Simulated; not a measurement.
**Ga2SeS: ideal shear of a crystal plane**

Computed with an electronic-structure code, DFT PBEsol, scalar-relativistic, plane waves, PAW. The runs took a 420 eV cutoff, a Γ-centred 8×8×2 mesh and Gaussian smearing (0.05 eV). No spin polarisation. Energies are free energies at this smearing, counted from the undisturbed cell; pressure is positive in compression.

Reference structure (relaxed at this level; it needn't be the usual structure):

```yaml
crystal:
  lattice:
    - [-3.65784, 0.00000, 0.00000]
    - [-1.82892, -3.16778, 0.00000]
    - [0.00000, 0.00000, 16.20976]
  atoms:
    - { symbol: Ga, position: [0.33333, 0.33333, 0.81881] }
    - { symbol: Ga, position: [0.66667, 0.66667, 0.18119] }
    - { symbol: Ga, position: [0.66667, 0.66667, 0.33137] }
    - { symbol: Ga, position: [0.33333, 0.33333, 0.66863] }
    - { symbol: Se, position: [0.66667, 0.66667, 0.89365] }
    - { symbol: Se, position: [0.33333, 0.33333, 0.10635] }
    - { symbol: S, position: [0.33333, 0.33333, 0.39575] }
    - { symbol: S, position: [0.66667, 0.66667, 0.60425] }
```

The cell holds layers and no dispersion correction was added, so their binding is poorly described.

The cut lies on the cell's a–b face, a (0 0 1) plane (indices in the standard cell, whose axes needn't be the Cartesian ones shown) of area 11.59 Å², between layers 3.45 Å apart. Vector c is tilted by f times 1·a + 0·b (length 3.658 Å) with the atoms' Cartesian places fixed: one unrelaxed fault a cell. The traction is dγ/du, the slope of γ against the slip u in Å. Some rows repeat others by symmetry and weren't run.

```
     f  γ (mJ/m²) traction (GPa)
0.0000          0             0.0
0.1000          4             0.2
0.2000         14             0.3
0.3000         28             0.4
0.4000         39             0.2
0.5000         44             0.0
0.6000         39            -0.2
0.7000         28            -0.4
0.8000         14            -0.3
0.9000          4            -0.2
```

Task: Read off the first barrier and the stress needed to climb it, and compare with Frenkel's sinusoid.

Result: The first sampled maximum lies at f = 0.500, a slip of 1.83 Å, with γ ≈ 44 mJ/m², which stands in for the unstable fault energy γ_us, and the steepest sampled slope before it is 0.4 GPa. A sinusoid γ = γ_us sin²(πu/λ) with its maximum there has λ = 3.66 Å and a largest slope πγ_us/λ = 0.4 GPa (1 mJ/m² per Å = 0.01 GPa). The stand-in is too high: the stress and forces give a traction of 0.7 GPa across the line at this point, so it is no saddle, and slip that bends off the line crosses lower.

Task: Is there a metastable fault on this line?

Result: Apart from points where γ returns to about zero, no local minimum shows among the samples, so at this sampling the line offers no fault for a dislocation to split on; a fault can still lie off the line.

The cut is rigid; relaxing the faces lowers these energies and usually the stresses.

Cost: 6 runs of about 3.9 core-minutes in all, on Arm Neoverse V1 (shared hosts).